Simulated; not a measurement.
CsCaF3:

```
Cs Ca F
1.0
     4.52053    0.00000    0.00000
     0.00000    4.52053    0.00000
     0.00000    0.00000    4.52053
Cs Ca F
1 1 3
Direct
  0.00000 0.00000 0.00000
  0.50000 0.50000 0.50000
  0.50000 0.50000 0.00000
  0.50000 0.00000 0.50000
  0.00000 0.50000 0.50000
```

The cell comes from a database or a generator and needn't be the stable form of this composition.

Base run:

```yaml
Program: an electronic-structure code
Functional: r2SCAN
Potentials_or_basis: built-in PAW
Cutoff: 500 eV
Density_cutoff: 2000 eV
k_mesh: 6 × 6 × 6
Occupations: fixed
Spin: no spin polarisation
```

Its results: band gap on the k mesh 8.03 eV, indirect (least direct gap 8.05 eV); pressure -0.1 GPa.

The run is repeated on the same cell with these changes: functional from r2SCAN to LDA; cutoff from 500 eV to 420 eV; density cutoff from 2000 eV to 1680 eV; level from r2scan to lda. What comes out?

Band gap on the k mesh 6.83 eV, indirect (least direct gap 6.85 eV); pressure -4.1 GPa.

Caveats: spin-orbit coupling is left out, which moves the levels of the heavy elements; the PAW data sets come from PBE, with cores solved anew for the run's functional, which leaves a small shift of forces and pressure.

Not every run made on this cell is shown here.

Wall-clock times with 5 atoms in the input: LDA band structure, 1.2 s; r2SCAN band structure, 3.5 s. They ran on 2 threads of AMD EPYC 7R13 (Zen 3). The times give a sense of scale, and aren't a controlled comparison. The hosts were shared with other jobs. The program was a development build.
